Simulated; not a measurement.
# Si: zone-centre modes under pressure

Si, Fd-3m, a = 5.470 Å. The program: PBE, PAW, 420 eV, Γ-centred 10×10×10 mesh on 2 atoms, fixed occupations; no spin polarisation. Cell and atoms are relaxed at each pressure with the symmetry kept; optical modes at Γ by linear response, in cm⁻¹, the highest. The real crystal is known to change phase within this range, so the rows at high pressure are metastable.

| P (GPa) | V (Å³/atom) | ω1 |
| --- | --- | --- |
| 0 | 20.460 | 502.7 |
| 5 | 19.454 | ? |
| 11 | 18.512 | 554.6 |
| 22 | 17.217 | 595.5 |

Task: Get the mode's Grüneisen parameter γ = −d ln ω/d ln V from the other rows and predict the missing frequency.

Result: ln(V/V0) = 0.0000, -0.0504, -0.1001, -0.1726; a line through ln(ω/ω0) of the 3 known rows gives ω1: γ = 0.982, predicted 528.2, computed 528.1. The miss is 0.0 %, or 0 % of the shift under pressure, so a constant γ serves at that level.

The mesh isn't the same in all rows (10×10×10, 12×12×12).

Run times: 4 timed runs behind this (PBE phonon) needed 61 to 91 s of wall time each, on one thread of Arm Neoverse N1. The hosts were shared, so the times are rough. The program was a development build.
